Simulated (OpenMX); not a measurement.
# CdS (Greenockite) (P6_3mc) in OpenMX: a series of runs

Runs on CdS (Greenockite). Level: PBE. Tasks: single point, equation of state.

Program: OpenMX 3.8.5. These are calculated values, not measurements. Logs are shortened: lines on timing, memory, paths and dates and some standing lists are left out, and cuts for length are marked.

## Step 1: The crystal as given

Symmetry: P6_3mc, No. 186, hexagonal system. Conventional cell: a = 4.150 Å, b = 4.150 Å, c = 6.737 Å, α = 90.00°, β = 90.00°, γ = 120.00°. Cd (site symmetry 3m) is surrounded by 4 S at 2.53 to 2.54 Å. S (site symmetry 3m) has 4 Cd at 2.53 to 2.54 Å as nearest neighbours.

## Step 2: Single point, PBE, 25.12 Å³/atom

File CdS.dat:

```
System.CurrrentDirectory             ./
System.Name                          CdS
DATA.PATH                            ./DFT_DATA13
level.of.stdout                      1
level.of.fileout                     0
Species.Number                       2
<Definition.of.Atomic.Species
  Cd  Cd7.0-s3p2d1           Cd_PBE13
  S   S7.0-s2p2d1            S_PBE13
Definition.of.Atomic.Species>

Atoms.Number                         4
Atoms.SpeciesAndCoordinates.Unit     FRAC
<Atoms.SpeciesAndCoordinates
    1  Cd    0.6666666667    0.3333333333    0.5000000000   6.000  6.000
    2  Cd    0.3333333333    0.6666666667    0.0000000000   6.000  6.000
    3  S     0.6666666667    0.3333333333    0.8750000000   3.000  3.000
    4  S     0.3333333333    0.6666666667    0.3750000000   3.000  3.000
Atoms.SpeciesAndCoordinates>

Atoms.UnitVectors.Unit               Ang
<Atoms.UnitVectors
     4.1500000000    0.0000000000    0.0000000000
    -2.0750000000    3.5940054257    0.0000000000
     0.0000000000    0.0000000000    6.7370000000
Atoms.UnitVectors>

scf.XcType                           GGA-PBE
scf.SpinPolarization                 off
scf.ElectronicTemperature            580.226
scf.energycutoff                     500.0
scf.maxIter                          100
scf.EigenvalueSolver                 band
scf.Kgrid                            7 7 5
scf.Mixing.Type                      rmm-diisk
scf.Init.Mixing.Weight               0.05
scf.Min.Mixing.Weight                0.001
scf.Max.Mixing.Weight                0.3
scf.Mixing.History                   25
scf.Mixing.StartPulay                8
scf.criterion                        1.0e-8
MD.Type                              nomd
```

Potentials or basis: OpenMX 2013 PBE set, Cd7.0-s3p2d1, S7.0-s2p2d1, fixed grid of 48 × 48 × 90 points.

Launch:

```console
openmx CdS.dat -nt 1 > CdS.std
```

CdS.out:

```text
Required cutoff energy (Ryd) for 3D-grids = 500.0000
      Used cutoff energy (Ryd) for 3D-grids = 492.9775, 492.9775, 493.2351
  Num. of grids of a-, b-, and c-axes = 48, 48, 90

  Num.Grid1.    48
  Num.Grid2.    48
  Num.Grid3.    90

  Cell_Volume =    678.093965930882 (Bohr^3)
  GridVol     =      0.003270129080 (Bohr^3)
  Cell vectors (bohr) of the grid cell (gtv)
    gtv_a =  0.163382559429,  0.000000000000,  0.000000000000
    gtv_b = -0.081691279715,  0.141493447001,  0.000000000000
    gtv_c =  0.000000000000,  0.000000000000,  0.141456488723
    |gtv_a| =  0.163382559429
    |gtv_b| =  0.163382559429
    |gtv_c| =  0.141456488723

***********************************************************

***********************************************************
                  SCF history at MD= 1
***********************************************************

   SCF=   1  NormRD=  1.000000000000  Uele= -14.766150328962
   SCF=   2  NormRD=  1.560648200160  Uele= -14.810658911225
   SCF=   3  NormRD=  1.524445623036  Uele= -14.819867577861
   SCF=   4  NormRD=  0.805399468589  Uele= -15.010386076189
   SCF=   5  NormRD=  0.455406707834  Uele= -15.131529001441
   SCF=   6  NormRD=  0.282190289742  Uele= -15.208902105885
   SCF=   7  NormRD=  0.188927565488  Uele= -15.258506449327
   SCF=   8  NormRD=  0.132433512927  Uele= -15.290416169824
   SCF=   9  NormRD=  0.018471402235  Uele= -15.349085037258
   SCF=  10  NormRD=  0.001927678443  Uele= -15.349599154587
   SCF=  11  NormRD=  0.000302683903  Uele= -15.347742224471
   SCF=  12  NormRD=  0.000054555638  Uele= -15.347623790725
   SCF=  13  NormRD=  0.000004643299  Uele= -15.347616416264
   SCF=  14  NormRD=  0.000000383078  Uele= -15.347616982210
   SCF=  15  NormRD=  0.000000082044  Uele= -15.347617010051
   SCF=  16  NormRD=  0.000000033549  Uele= -15.347617010733

***********************************************************
        Total energy (Hartree) at MD = 1
***********************************************************

  Uele.        -15.347617010733

  Ukin.         85.925672366460
  UH0.       -1208.274591766502
  UH1.           0.031779618266
  Una.         -71.392062451227
  Unl.          -2.632875505182
  Uxc0.        -18.036012208676
  Uxc1.        -18.036012208676
  Ucore.      1104.671563685945
  Uhub.          0.000000000000
  Ucs.           0.000000000000
  Uzs.           0.000000000000
  Uzo.           0.000000000000
  Uef.           0.000000000000
  UvdW           0.000000000000
  Utot.       -127.742538469593

  Note:
[... 19 lines left out ...]
  (see also PRB 72, 045121(2005) for the energy contributions)

  Chemical potential (Hartree)      -0.172434421256

***********************************************************
           Eigenvalues (Hartree) of SCF KS-eq.
***********************************************************

   Chemical Potential (Hatree) =  -0.17243442125618
   Number of States            =  35.99999999999994
   Eigenvalues
              Up-spin           Down-spin

   kloop=0
   k1=  -0.42857 k2=  -0.42857 k3=  -0.40000

    1   -0.63220876508166  -0.63220876508166
    2   -0.63108979088168  -0.63108979088168
    3   -0.48497887586535  -0.48497887586535
    4   -0.48356689869086  -0.48356689869086
    5   -0.48342006751904  -0.48342006751904
    6   -0.48117973094563  -0.48117973094563
[... 45 lines left out ...]
   23    0.07220059913191   0.07220059913191
   24    0.11193270028694   0.11193270028694
   [... 30 higher levels ...]

   [... 120 further k-points ...]

   kloop=122
   k1=   0.00000 k2=  -0.00000 k3=   0.00000

    1   -0.64880207668913  -0.64880207668913
    2   -0.63398139129422  -0.63398139129422
    3   -0.48984953457342  -0.48984953457342
    4   -0.48952684648927  -0.48952684648927
    5   -0.48916622901713  -0.48916622901713
    6   -0.48648703747312  -0.48648703747312
[... 16 lines left out ...]
   23    0.05619921442185   0.05619921442185
   24    0.08765847733985   0.08765847733985
   [... 30 higher levels ...]

***********************************************************
                   Mulliken populations
***********************************************************

  Total spin moment (muB)   0.000000000

                    Up spin      Down spin     Sum           Diff
      1   Cd      5.785925551  5.785925551  11.571851102   0.000000000
      2   Cd      5.785925551  5.785925551  11.571851102   0.000000000
      3    S      3.214074449  3.214074449   6.428148898   0.000000000
      4    S      3.214074449  3.214074449   6.428148898   0.000000000

 Sum of MulP: up   =    18.00000 down          =    18.00000
              total=    36.00000 ideal(neutral)=    36.00000

  Decomposed Mulliken populations

    1   Cd          Up spin      Down spin     Sum           Diff
            multiple
  s           0    0.418577416  0.418577416   0.837154833   0.000000000
   sum over m      0.418577416  0.418577416   0.837154833   0.000000000
  s           1   -0.000328019 -0.000328019  -0.000656037   0.000000000
   sum over m     -0.000328019 -0.000328019  -0.000656037   0.000000000
  s           2   -0.003429764 -0.003429764  -0.006859528   0.000000000
   sum over m     -0.003429764 -0.003429764  -0.006859528   0.000000000
   sum over m+mul  0.414819634  0.414819634   0.829639268   0.000000000
  px          0    0.134456205  0.134456205   0.268912410   0.000000000
  py          0    0.134550549  0.134550549   0.269101099   0.000000000
  pz          0    0.136724873  0.136724873   0.273449745   0.000000000
   sum over m      0.405731627  0.405731627   0.811463254   0.000000000
  px          1   -0.002918824 -0.002918824  -0.005837648   0.000000000
  py          1   -0.002896690 -0.002896690  -0.005793381   0.000000000
  pz          1   -0.003322487 -0.003322487  -0.006644974   0.000000000
   sum over m     -0.009138001 -0.009138001  -0.018276002   0.000000000
   sum over m+mul  0.396593626  0.396593626   0.793187251   0.000000000
  d3z^2-r^2   0    0.994015153  0.994015153   1.988030306   0.000000000
  dx^2-y^2    0    0.994915328  0.994915328   1.989830657   0.000000000
  dxy         0    0.994900379  0.994900379   1.989800759   0.000000000
[... 62 lines left out ...]
  px          0    0.759996868  0.759996868   1.519993737   0.000000000
  py          0    0.759966942  0.759966942   1.519933884   0.000000000
  pz          0    0.757384206  0.757384206   1.514768412   0.000000000
   sum over m      2.277348016  2.277348016   4.554696032   0.000000000
  px          1   -0.007010080 -0.007010080  -0.014020160   0.000000000
  py          1   -0.006997609 -0.006997609  -0.013995218   0.000000000
  pz          1   -0.009288945 -0.009288945  -0.018577890   0.000000000
   sum over m     -0.023296634 -0.023296634  -0.046593269   0.000000000
   sum over m+mul  2.254051382  2.254051382   4.508102764   0.000000000
  d3z^2-r^2   0    0.010824462  0.010824462   0.021648924   0.000000000
  dx^2-y^2    0    0.008786202  0.008786202   0.017572403   0.000000000
  dxy         0    0.008785375  0.008785375   0.017570750   0.000000000
  dxz         0    0.007559763  0.007559763   0.015119525   0.000000000
  dyz         0    0.007555948  0.007555948   0.015111896   0.000000000
   sum over m      0.043511749  0.043511749   0.087023498   0.000000000
   sum over m+mul  0.043511749  0.043511749   0.087023498   0.000000000

***********************************************************
       xyz-coordinates (Ang) and forces (Hartree/Bohr)
***********************************************************

<coordinates.forces
  4
    1    Cd     2.07500   1.19800   3.36850   0.000133957230 -0.000114193544 -0.001472523717
    2    Cd    -0.00000   2.39600   0.00000  -0.000133956942  0.000114193419 -0.001472523716
    3     S     2.07500   1.19800   5.89488   0.000130351961 -0.000112114670  0.001455809723
    4     S    -0.00000   2.39600   2.52637  -0.000130352249  0.000112114796  0.001455809723
coordinates.forces>

***********************************************************
       Fractional coordinates of the final structure
***********************************************************

     1     Cd     0.66666666670000   0.33333333330000   0.50000000000000
     2     Cd     0.33333333330000   0.66666666670000   0.00000000000000
     3      S     0.66666666670000   0.33333333330000   0.87500000000000
     4      S     0.33333333330000   0.66666666670000   0.37500000000000
```

CdS.std:

```text
*******************************************************
 Welcome to OpenMX   Ver. 3.8.5
 Copyright (C), 2002-2014, T. Ozaki
 OpenMX comes with ABSOLUTELY NO WARRANTY.
 This is free software, and you are welcome to
 redistribute it under the constitution of the GNU-GPL.
*******************************************************
[... 217 lines left out ...]
  Uzs   =       0.000000000000
  Uzo   =       0.000000000000
  Uef   =       0.000000000000
  UvdW  =       0.000000000000
  Utot  =    -127.742538469593

*******************************************************
             MD or geometry opt. at MD = 1
*******************************************************

outputting data on grids to files...

The calculation was normally finished.
```

It took 2.5 min on 1 thread of AMD EPYC 7R43 (Zen 3), shared host; peak memory 1 GiB.

Results:

```
Free energy            : -3476.0516 eV
Largest force          : 0.076 eV/Å
Band gap on the k mesh : 1.28 eV, direct
Mulliken charges       : Cd +0.43; S -0.43 e
```

Caveat: Mulliken charges move with the basis; the basis of atomic orbitals isn't converged, which shifts pressures, moduli and gaps.

## Step 3: Single point, PBE, 24.62 Å³/atom (volume scaled by 0.98)

CdS.dat, as its differences from that of step 2:

```diff
@@ -22,5 +22,5 @@
 <Atoms.UnitVectors
-     4.1500000000    0.0000000000    0.0000000000
-    -2.0750000000    3.5940054257    0.0000000000
-     0.0000000000    0.0000000000    6.7370000000
+     4.1221468118    0.0000000000    0.0000000000
+    -2.0610734059    3.5698838571    0.0000000000
+     0.0000000000    0.0000000000    6.6917838725
 Atoms.UnitVectors>
@@ -30,3 +30,2 @@
 scf.ElectronicTemperature            580.226
-scf.energycutoff                     500.0
 scf.maxIter                          100
@@ -42 +41,3 @@
 MD.Type                              nomd
+scf.Ngrid                            48 48 90
+scf.energycutoff                     500.0
```

Potentials or basis: OpenMX 2013 PBE set, Cd7.0-s3p2d1, S7.0-s2p2d1, fixed grid of 48 × 48 × 90 points.

Launch:

```console
openmx CdS.dat -nt 1 > CdS.std
```

It took 2.2 min on 1 thread of AMD EPYC 7R43 (Zen 3), shared host; peak memory 1.1 GiB.

The run converged. Its results:

```
Free energy            : -3476.0140 eV
Largest force          : 0.081 eV/Å
Band gap on the k mesh : 1.35 eV, direct
Mulliken charges       : Cd +0.43; S -0.43 e
```

Caveat: Mulliken charges move with the basis; the basis of atomic orbitals isn't converged, which shifts pressures, moduli and gaps.

## Step 4: Single point, PBE, 25.62 Å³/atom (volume scaled by 1.02)

CdS.dat, as its differences from that of step 3:

```diff
@@ -22,5 +22,5 @@
 <Atoms.UnitVectors
-     4.1221468118    0.0000000000    0.0000000000
-    -2.0610734059    3.5698838571    0.0000000000
-     0.0000000000    0.0000000000    6.6917838725
+     4.1774842447    0.0000000000    0.0000000000
+    -2.0887421223    3.6178074798    0.0000000000
+     0.0000000000    0.0000000000    6.7816171943
 Atoms.UnitVectors>
```

Launch:

```console
openmx CdS.dat -nt 1 > CdS.std
```

Wall time 2.3 min (1 thread of AMD EPYC 7R43 (Zen 3), shared host); peak memory 1.1 GiB.

It converged, with:

| Property | Result |
| --- | --- |
| Free energy | -3476.0720 eV |
| Largest force | 0.072 eV/Å |
| Band gap on the k mesh | 1.22 eV, direct |
| Mulliken charges | Cd +0.43; S -0.43 e |

Caveat: Mulliken charges move with the basis; the basis of atomic orbitals isn't converged, which shifts pressures, moduli and gaps.

## Step 5: Single point, PBE, 24.12 Å³/atom (volume scaled by 0.96)

CdS.dat, as its differences from that of step 4:

```diff
@@ -22,5 +22,5 @@
 <Atoms.UnitVectors
-     4.1774842447    0.0000000000    0.0000000000
-    -2.0887421223    3.6178074798    0.0000000000
-     0.0000000000    0.0000000000    6.7816171943
+     4.0939120434    0.0000000000    0.0000000000
+    -2.0469560217    3.5454318304    0.0000000000
+     0.0000000000    0.0000000000    6.6459482979
 Atoms.UnitVectors>
```

Launch:

```console
openmx CdS.dat -nt 1 > CdS.std
```

Wall time 2.4 min (1 thread of AMD EPYC 7R43 (Zen 3), shared host); peak memory 1.1 GiB.

Results (log left out):

| Item | Value |
| --- | --- |
| Free energy | -3475.9570 eV |
| Largest force | 0.086 eV/Å |
| Band gap on the k mesh | 1.41 eV, direct |
| Mulliken charges | Cd +0.43; S -0.43 e |

Caveat: Mulliken charges move with the basis; the basis of atomic orbitals isn't converged, which shifts pressures, moduli and gaps.

## Step 6: Single point, PBE, 26.13 Å³/atom (volume scaled by 1.04)

CdS.dat, as its differences from that of step 5:

```diff
@@ -22,5 +22,5 @@
 <Atoms.UnitVectors
-     4.0939120434    0.0000000000    0.0000000000
-    -2.0469560217    3.5454318304    0.0000000000
-     0.0000000000    0.0000000000    6.6459482979
+     4.2046115259    0.0000000000    0.0000000000
+    -2.1023057629    3.6413003944    0.0000000000
+     0.0000000000    0.0000000000    6.8256549035
 Atoms.UnitVectors>
```

Potentials or basis: OpenMX 2013 PBE set, Cd7.0-s3p2d1, S7.0-s2p2d1, fixed grid of 48 × 48 × 90 points.

Launch:

```console
openmx CdS.dat -nt 1 > CdS.std
```

It took 2.3 min on 1 thread of AMD EPYC 7R43 (Zen 3), shared host; peak memory 1 GiB.

It converged, with:

```
Free energy            : -3476.0778 eV
Largest force          : 0.067 eV/Å
Band gap on the k mesh : 1.15 eV, direct
Mulliken charges       : Cd +0.42; S -0.42 e
```

Caveat: Mulliken charges move with the basis; the basis of atomic orbitals isn't converged, which shifts pressures, moduli and gaps.

## Step 7: Single point, PBE, 23.61 Å³/atom (volume scaled by 0.94)

CdS.dat, as its differences from that of step 6:

```diff
@@ -22,5 +22,5 @@
 <Atoms.UnitVectors
-     4.2046115259    0.0000000000    0.0000000000
-    -2.1023057629    3.6413003944    0.0000000000
-     0.0000000000    0.0000000000    6.8256549035
+     4.0652823512    0.0000000000    0.0000000000
+    -2.0326411756    3.5206377897    0.0000000000
+     0.0000000000    0.0000000000    6.5994716144
 Atoms.UnitVectors>
```

Launch:

```console
openmx CdS.dat -nt 1 > CdS.std
```

Wall time 2.7 min (1 thread of AMD EPYC 7R43 (Zen 3), shared host); peak memory 1.1 GiB.

The run converged. Its results:

```
Free energy            : -3475.8792 eV
Largest force          : 0.091 eV/Å
Band gap on the k mesh : 1.48 eV, direct
Mulliken charges       : Cd +0.44; S -0.44 e
```

Caveat: Mulliken charges move with the basis; the basis of atomic orbitals isn't converged, which shifts pressures, moduli and gaps.

## Step 8: Single point, PBE, 26.63 Å³/atom (volume scaled by 1.06)

CdS.dat, as its differences from that of step 7:

```diff
@@ -22,5 +22,5 @@
 <Atoms.UnitVectors
-     4.0652823512    0.0000000000    0.0000000000
-    -2.0326411756    3.5206377897    0.0000000000
-     0.0000000000    0.0000000000    6.5994716144
+     4.2313932131    0.0000000000    0.0000000000
+    -2.1156966065    3.6644940159    0.0000000000
+     0.0000000000    0.0000000000    6.8691315847
 Atoms.UnitVectors>
```

Launch:

```console
openmx CdS.dat -nt 1 > CdS.std
```

Wall time 1.9 min (1 thread of AMD EPYC 7R43 (Zen 3), shared host); peak memory 1 GiB.

Results (log left out):

* Free energy: -3476.0697 eV
* Largest force: 0.063 eV/Å
* Band gap on the k mesh: 1.09 eV, direct
* Mulliken charges: Cd +0.42; S -0.42 e

Caveat: Mulliken charges move with the basis; the basis of atomic orbitals isn't converged, which shifts pressures, moduli and gaps.

## Step 9: Equation of state, PBE

Potentials or basis: OpenMX 2013 PBE set, Cd7.0-s3p2d1, S7.0-s2p2d1, fixed grid of 48 × 48 × 90 points.

No new run: the results of the series are fitted here.

It converged, with:

| Quantity | Value |
| --- | --- |
| Equilibrium volume | 26.07 Å³/atom |
| Bulk modulus at fixed shape and positions | 57 GPa |
| Pressure derivative of the bulk modulus | 4.8 |

Energy against volume, from the lowest point:
```csv
volume (Å³/atom),energy (meV/atom)
23.614,49.65
24.116,30.19
24.618,15.95
25.121,6.55
25.623,1.43
26.126,0.00
26.628,2.03
```

Caveat: volumes in these bases differ from converged ones by about 1 %, for some elements by several; the cell was scaled at fixed shape and fractional positions, which overstates the stiffness of a crystal with free parameters, most of all of layers and chains; the basis of atomic orbitals isn't converged, which shifts pressures, moduli and gaps.
